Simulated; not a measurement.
# CrSe2 (P-3m1): further runs

Aim: see how the results for CrSe2 move with the level of theory and the settings. Levels: LDA, PBE. Tasks: band structure.

Program: an electronic-structure code. These are calculated values, not measurements. Logs are shortened: lines on timing, memory, paths and dates and some standing lists are left out, and cuts for length are marked.

### 1 The crystal as given

The structure is trigonal, space group P-3m1 (No. 164). The conventional cell has a = 3.528 Å, b = 3.528 Å, c = 5.773 Å, α = 90.00°, β = 90.00°, γ = 120.00°. Se (site symmetry 3m) has 3 Cr at 2.49 Å as nearest neighbours. Cr (site symmetry -3m) is surrounded by 6 Se at 2.49 Å.

The cell comes from a database or a generator and needn't be the stable form of this composition.

### 2 Band structure, LDA, collinear spin, ferromagnetic start

input.yaml

```yaml
crystal:
  lattice:
    - [3.5280658036, 0.0, 0.0]
    - [-1.7640329018, 3.0553946121, 0.0]
    - [0.0, 0.0, 5.7730268628]
  atoms:
    - { symbol: Se, position: [0.3333333333, 0.6666666667, 0.24714899] }
    - { symbol: Se, position: [0.6666666667, 0.3333333333, 0.75285101] }
    - { symbol: Cr, position: [0.0, 0.0, 0.0], spin: 3.0 }
hamiltonian:
  xc: lda
  pseudopotentials: { kind: paw }
magnetization:
  spin_polarized: true
kpoints:
  mp_grid: { grid: [9, 9, 5] }
  band_path:
    path:
      - [[0.0, 0.0, 0.0], [0.5, 0.0, 0.0], [0.3333333333, 0.3333333333, 0.0], [0.0, 0.0, 0.0], [0.0, 0.0, 0.5], [0.5, 0.0, 0.5], [0.3333333333, 0.3333333333, 0.5], [0.0, 0.0, 0.5]]
      - [[0.5, 0.0, 0.5], [0.5, 0.0, 0.0]]
      - [[0.3333333333, 0.3333333333, 0.0], [0.3333333333, 0.3333333333, 0.5]]
    npoints: 14
scf:
  occupations: { method: fermi_dirac, width: 0.05 }
  n_extra_bands: 7
output:
  forces: true
  stress: true
  eigenvalues: true
  fatbands: true
  write_density: true
  write_potential: true
  elf: true
  volumetric_format: npy
```

Potentials or basis: built-in PAW.

Command:

```bash
$ dft run input.yaml --threads 2 --pin off --max-ram 5632MiB --backend cpu --events-out ev --progress --plain --runs-dir out
```

Output:

```text
Warning: RAYON_NUM_THREADS=2 ignored (pool sized by the plan → 2); use --threads N
scf.n_extra_bands = 7 over 23 filled bands (N_el = 46.0): the run solves 30 bands
Engine: dft, x86_64-unknown-linux-gnu
Pseudopotentials: kind: paw
Pseudopotential: Se, paw, valence charge 16, recommended cutoff 420 eV (normal), Se.paw
Pseudopotential: Cr, paw, valence charge 14, recommended cutoff 420 eV (normal), Cr.paw
Functional definition: SPW92
  exchange = slater_x
  correlation = pw_c
Crystal: 3 atoms, lattice volume = 62.231 Å³
Basis set: ecut = 420 eV, 1213 PW (Γ)
Bands: 30, of which v1, the nominal top of the filled ones, is band 23 counted from 1 (22 counted from 0)
Symmetry: 12 space group operations
Space group: P-3m1 (ITA 164), of the structure as read, at distance tolerance 4.0e-5 Å
Magnetic group: BNS 164.85 (UNI 1315), of the structure as read, at distance tolerance 4.0e-5 Å
k-points: 50 of 405
Non-local potential: Se, projectors of the file, l = 0: 2, l = 1: 2, l = 2: 3, l = 3: 1
Non-local potential: Cr, projectors of the file, l = 0: 3, l = 1: 2, l = 2: 3, l = 3: 1
PAW form: soft (Blöchl's): semilocal exchange-correlation on the pseudo side does not see the compensation charge
PAW frozen core: Se, regenerated for the run's functional, and the local potential with it (the file was generated under x = pbe(κ = 0.804, μ = 0.2195149727645171), c = pbe(β = 0.06672455060314922))
PAW frozen core: Cr, regenerated for the run's functional, and the local potential with it (the file was generated under x = pbe(κ = 0.804, μ = 0.2195149727645171), c = pbe(β = 0.06672455060314922))
PAW one-centre angular grid: Se, 590 points (default); XC on 64 Gauss nodes
PAW one-centre angular grid: Cr, 590 points (default); XC on 64 Gauss nodes
Initial density: superposition of atomic densities (chi_scale 0.1, normalization cell, long waves kept (reshape's long-wave potential 0.06 eV rms))
Starting moments: Σ|m| = 3 μB on 1 of 3 sites
Initial wavefunctions: pseudopotential atomic-orbital guess
Functional: x = slater, c = lda
SCF iter   1: F=—  HF=-14091.618750 eV  |F-HF|=—  |Δ(HF+E_count)|=         —  Δρ=3.27e-2 (↑3.27e-2 ↓2.47e-2)  dr2=2.18e0  dr2_m=1.61e-1  M=2.176 μB ∫|m|=2.621 μB  β_m=0.30  ethr=3.10e-3  ⟨swp⟩=5.5  Hψ=11026  notcnv=0
Mixer restart at iter 1: flushing history
preconditioner: auto → Kerker (q_TF=auto, 2.594 Å⁻¹)  [metal: Δε(μ)=0.017 eV  Ē_g=9.161 eV  σ=0.050 eV  W_gap=0.08  n_scr=22 (ndim 8)  ℏωp=20.0 eV  f_vac=0.020  D(μ)=1.95/eV (n_scr^D=22)]
spin=Collinear: Kerker preconditioning applied to the charge; magnetization (m = ρ↑ − ρ↓) channel mixes plain (no charge-response kernel on spin).
SCF iter   2: F=—  HF=-14091.148795 eV  |F-HF|=—  |Δ(HF+E_count)|=   4.70e-1  Δρ=1.93e-2 (↑1.93e-2 ↓1.89e-2)  dr2=1.44e0  dr2_m=5.83e-2  M=2.208 μB ∫|m|=2.739 μB  β_m=0.57  ethr=3.10e-3  ⟨swp⟩=2.0  Hψ=4273  notcnv=0  defer=184
SCF iter   3: F=—  HF=-14090.685237 eV  |F-HF|=—  |Δ(HF+E_count)|=   4.64e-1  Δρ=7.61e-3 (↑6.73e-3 ↓7.61e-3)  dr2=3.09e-1  dr2_m=2.49e-3  M=2.166 μB ∫|m|=2.875 μB  β_m=0.62  ethr=3.10e-3  ⟨swp⟩=2.0  Hψ=3901  notcnv=0  defer=184
SCF iter   4: F=—  HF=-14090.616254 eV  |F-HF|=—  |Δ(HF+E_count)|=   6.90e-2  Δρ=3.57e-3 (↑3.57e-3 ↓2.51e-3)  dr2=3.93e-2  dr2_m=2.71e-3  M=2.163 μB ∫|m|=2.979 μB  β_m=0.77  ethr=6.72e-4  ⟨swp⟩=2.0  Hψ=4260  notcnv=0  defer=183
SCF iter   5: F=—  HF=-14090.609150 eV  |F-HF|=—  |Δ(HF+E_count)|=         —  Δρ=2.06e-3 (↑2.06e-3 ↓1.15e-3)  dr2=9.40e-3  dr2_m=2.61e-4  M=2.146 μB ∫|m|=2.966 μB  β_m=0.77  ethr=8.53e-5  ⟨swp⟩=2.1  Hψ=4156  notcnv=0  defer=178
Mixer restart at iter 5: flushing history
SCF iter   6: F=—  HF=-14090.608713 eV  |F-HF|=—  |Δ(HF+E_count)|=   4.37e-4  Δρ=1.41e-3 (↑1.41e-3 ↓6.30e-4)  dr2=3.32e-3  dr2_m=2.09e-4  M=2.155 μB ∫|m|=2.981 μB  β_m=0.70  ethr=2.04e-5  ⟨swp⟩=2.0  Hψ=5755  notcnv=0  defer=178
SCF iter   7: F=—  HF=-14090.608014 eV  |F-HF|=—  |Δ(HF+E_count)|=   6.99e-4  Δρ=5.75e-4 (↑5.75e-4 ↓4.69e-4)  dr2=1.69e-3  dr2_m=7.73e-6  M=2.150 μB ∫|m|=2.973 μB  β_m=0.85  ethr=7.22e-6  ⟨swp⟩=2.2  Hψ=4834  notcnv=0  defer=178
SCF iter   8: F=—  HF=-14090.607855 eV  |F-HF|=—  |Δ(HF+E_count)|=   1.59e-4  Δρ=5.65e-4 (↑5.65e-4 ↓2.21e-4)  dr2=7.37e-4  dr2_m=2.72e-5  M=2.153 μB ∫|m|=2.979 μB  β_m=0.70  ethr=3.67e-6  ⟨swp⟩=2.0  Hψ=3622  notcnv=0  defer=178
SCF iter   9: F=—  HF=-14090.607717 eV  |F-HF|=—  |Δ(HF+E_count)|=   1.37e-4  Δρ=2.14e-4 (↑2.14e-4 ↓1.34e-4)  dr2=2.54e-4  dr2_m=1.42e-6  M=2.153 μB ∫|m|=2.977 μB  β_m=0.85  ethr=1.60e-6  ⟨swp⟩=3.0  Hψ=5244  notcnv=0  defer=178
SCF iter  10: F=—  HF=-14090.607643 eV  |F-HF|=—  |Δ(HF+E_count)|=   7.40e-5  Δρ=3.19e-4 (↑3.19e-4 ↓1.07e-4)  dr2=1.13e-4  dr2_m=7.37e-6  M=2.151 μB ∫|m|=2.974 μB  β_m=0.92  ethr=5.53e-7  ⟨swp⟩=2.0  Hψ=3675  notcnv=0  defer=178
SCF iter  11: F=—  HF=-14090.607677 eV  |F-HF|=—  |Δ(HF+E_count)|=   3.33e-5  Δρ=1.71e-4 (↑1.71e-4 ↓5.55e-5)  dr2=3.75e-5  dr2_m=2.12e-6  M=2.151 μB ∫|m|=2.975 μB  β_m=0.96  ethr=2.46e-7  ⟨swp⟩=1.5  Hψ=3245  notcnv=0  defer=178
SCF iter  12: F=—  HF=-14090.607681 eV  |F-HF|=—  |Δ(HF+E_count)|=   4.01e-6  Δρ=3.37e-5 (↑3.37e-5 ↓1.19e-5)  dr2=1.55e-6  dr2_m=7.69e-8  M=2.152 μB ∫|m|=2.976 μB  β_m=0.98  ethr=8.15e-8  ⟨swp⟩=2.0  Hψ=3445  notcnv=0  defer=178
SCF iter  13: F=—  HF=-14090.607681 eV  |F-HF|=—  |Δ(HF+E_count)|=   1.25e-7  Δρ=5.57e-6 (↑5.57e-6 ↓1.30e-6)  dr2=2.75e-8  dr2_m=3.93e-9  M=2.152 μB ∫|m|=2.976 μB  β_m=0.99  ethr=3.38e-9  ⟨swp⟩=2.0  Hψ=3646  notcnv=0  defer=178
SCF iter  14: F=-14090.607681 eV  HF=-14090.607681 eV  |F-HF|=1.44e-9  |Δ(HF+E_count)|=   2.84e-9  Δρ=1.21e-6 (↑1.21e-6 ↓3.40e-7)  dr2=1.53e-9  dr2_m=1.40e-10  M=2.152 μB ∫|m|=2.976 μB  ethr=5.98e-11  ⟨swp⟩=9.9  Hψ=17501  notcnv=0
SCF 1 converged in 14 iterations: F = -14090.607681 eV  dr2 = 1.53e-9
NSCF: frozen V_eff on 129 k-points
SCF converged after 14 iterations
Magnetization: 2.1516 μB (24.0758 up, 21.9242 down)
Absolute magnetization: 2.9558 μB (∫|ρ↑−ρ↓|, with the PAW one-centre terms)
Spin contamination: 0.2012 ħ² per cell (⟨S²⟩ above its minimum at these occupations)
Per-site moments (μB) at R_I (Å): [(-0.14627370000146747, 1.025859768643808), (-0.14627370000146706, 1.0258597686438078), (2.308756289658901, 1.0258597686438078)]
Free energy (F): -14090.607681 eV
Harris-Foulkes:  -14090.607681 eV  (|F-HF|=1.44e-9)
Internal energy: -14090.591307 eV  (E = F + TS)
E sigma→0 (E₀):  -14090.599494 eV
Entropy (-TS):   -0.016374 eV (-5.458 meV/atom)
Fermi energy:    9.408706 eV
--- Per-component energies (eV) ---
  E_band       = -998.598718
  E_kinetic    = 578.426222
  E_local      = -6661.996349  (includes V_loc(G=0)·N_el)
  E_nonlocal   = -1091.907461
  E_hartree    = 3182.671433
  E_xc         = -344.202739
  E_vxc        = -372.714459  (∫ρ·V_xc dr)
  E_paw        = -4796.763780  (= ΣΔE_a)
  E_vpaw       = 184.249767  (= ΣTr[D̂ρ^β])
  E_aug_tail   = -0.000890  (compensation charges beyond the density's cutoff)
  E_ewald      = -4961.617592
  E_core_change = 4.799849  (= ΣΔE_core)
  E_smearing   = -0.016374  (= −TS)
  E_closure    = 0.000000  (closes the sum)
  Σ components = -14090.607681   (vs F -14090.607681, Δ=0.00e0)
--- Forces (eV/Å), atoms counted from 1 ---
  atom   1  Se    -0.00000000    -0.00000000    -0.34625981
  atom   2  Se     0.00000000     0.00000000     0.34625981
  atom   3  Cr     0.00000000    -0.00000000     0.00000000
  max |Σ_I F_I| component: 5.26e-31 eV/Å
--- Stress (GPa, compression-positive) ---
       -7.290132       0.000000      -0.000000
        0.000000      -7.290132      -0.000000
       -0.000000       0.000000      -5.766003
  P = ⅓ Tr σ = -6.7821 GPa (-67.821 kbar)
--- Band table (eV; the first three rows and the last of 100) ---
  k-point 0 ↑: bands = ["-62.4891", "-38.1107", "-38.1107", "-38.1092", "-38.1092", "-38.0962", "-38.0962", "-38.0954", "-38.0954", "-38.0886", "-38.0882", "-34.1692", "-34.1666", "-34.1666", "-4.6949", "-2.9761", "3.9608", "6.4569", "6.4569", "8.2984", "8.2984", "8.7149", "10.0580", "10.0580", "10.1826", "12.0479", "12.0479", "15.0062", "15.3300", "18.4973"]
  k-point 1 ↑: bands = ["-62.4891", "-38.1108", "-38.1108", "-38.1091", "-38.1091", "-38.0961", "-38.0961", "-38.0955", "-38.0955", "-38.0886", "-38.0883", "-34.1692", "-34.1666", "-34.1666", "-4.5965", "-3.1596", "4.3652", "6.4693", "6.4693", "8.2952", "8.2952", "8.4519", "9.7134", "9.9762", "9.9762", "12.1604", "12.1604", "15.1415", "16.0020", "18.4147"]
  k-point 2 ↑: bands = ["-62.4891", "-38.1109", "-38.1109", "-38.1090", "-38.1090", "-38.0959", "-38.0959", "-38.0956", "-38.0956", "-38.0885", "-38.0883", "-34.1692", "-34.1666", "-34.1666", "-4.3676", "-3.5166", "5.2930", "6.4898", "6.4898", "7.4902", "8.2903", "8.2903", "9.3598", "9.8558", "9.8558", "12.3335", "12.3335", "15.4284", "16.8576", "18.2829"]
  k-point 49 ↓: bands = ["-60.0672", "-38.1436", "-38.1428", "-38.1428", "-38.1425", "-38.1280", "-38.1280", "-38.1276", "-38.1272", "-38.1178", "-38.1178", "-31.8252", "-31.8252", "-31.8201", "-2.8521", "-2.8521", "5.1454", "5.1454", "5.3999", "6.4082", "7.6992", "7.6992", "10.8063", "11.1120", "11.1120", "12.6767", "12.6767", "16.9728", "16.9728", "17.0637"]
```

It took 11 s on 2 threads of Intel Xeon Platinum 8488C (Sapphire Rapids), shared host; peak memory 0.59 GiB.

Results:

```yaml
Free_energy: -14090.6077 eV
Pressure: -6.8 GPa
Largest_force: 0.346 eV/Å
Band_gap_on_the_k_mesh: none (metal or under the smearing width)
Net_moment: 2.15 μB per cell
Absolute_moment: 2.96 μB per cell
Site_moments: Se -0.15; Cr +2.31 μB
```

Forces in eV/Å, atoms in the order of the input:
```
Se   0.000  0.000 -0.346
Se   0.000  0.000  0.346
Cr   0.000  0.000  0.000
```

Levels at the corners of the path, in eV from the Fermi level:
Spin up:
```
point  band 21  band 22  band 23  band 24  band 25  band 26  band 27  band 28
    Γ    -1.11    -0.69     0.65     0.65     0.77     2.64     2.64     5.60
    M    -2.61    -1.50    -0.97    -0.60    -0.27     1.92     2.77     6.09
    K    -2.67    -2.31    -0.76     0.01     0.01     1.29     1.29     5.37
    Γ    -1.11    -0.69     0.65     0.65     0.77     2.64     2.64     5.60
    A    -1.12    -1.12    -0.08     0.43     0.43     2.95     2.95     6.08
    L    -1.23    -1.12    -0.96    -0.60    -0.32     2.17     2.56     5.52
    H    -2.22    -2.22    -0.76    -0.32    -0.32     2.37     2.37     7.08
    A    -1.12    -1.12    -0.08     0.43     0.43     2.95     2.95     6.08
    L    -1.23    -1.12    -0.96    -0.60    -0.32     2.17     2.56     5.52
    M    -2.61    -1.50    -0.97    -0.60    -0.27     1.92     2.77     6.09
    K    -2.67    -2.31    -0.76     0.01     0.01     1.29     1.29     5.37
    H    -2.22    -2.22    -0.76    -0.32    -0.32     2.37     2.37     7.08
```
Spin down:
| point | band 19 | band 20 | band 21 | band 22 | band 23 | band 24 | band 25 | band 26 |
| --- | --- | --- | --- | --- | --- | --- | --- | --- |
| Γ | -2.18 | 0.55 | 0.55 | 0.67 | 0.90 | 0.90 | 1.27 | 3.46 |
| M | -2.64 | -2.37 | -2.03 | -1.53 | 0.66 | 1.65 | 1.91 | 3.12 |
| K | -3.81 | -2.34 | -2.34 | -2.29 | 1.37 | 1.93 | 1.93 | 2.57 |
| Γ | -2.18 | 0.55 | 0.55 | 0.67 | 0.90 | 0.90 | 1.27 | 3.46 |
| A | -2.11 | -2.11 | 0.32 | 0.32 | 0.88 | 0.88 | 1.68 | 3.78 |
| L | -2.28 | -2.25 | -1.13 | -0.98 | 0.49 | 1.64 | 1.89 | 3.16 |
| H | -3.93 | -3.11 | -1.65 | -1.65 | 1.40 | 1.69 | 1.69 | 3.36 |
| A | -2.11 | -2.11 | 0.32 | 0.32 | 0.88 | 0.88 | 1.68 | 3.78 |
| L | -2.28 | -2.25 | -1.13 | -0.98 | 0.49 | 1.64 | 1.89 | 3.16 |
| M | -2.64 | -2.37 | -2.03 | -1.53 | 0.66 | 1.65 | 1.91 | 3.12 |
| K | -3.81 | -2.34 | -2.34 | -2.29 | 1.37 | 1.93 | 1.93 | 2.57 |
| H | -3.93 | -3.11 | -1.65 | -1.65 | 1.40 | 1.69 | 1.69 | 3.36 |

Caveat: a cell with one magnetic atom can't hold antiferromagnetic order, which such compounds often take; the PAW data sets come from PBE, with cores solved anew for the run's functional, which leaves a small shift of forces and pressure. With open d or f shells a metallic result of LDA can be an artefact of self-interaction; +U or a hybrid may open a gap.

[end of part 1 of 2]
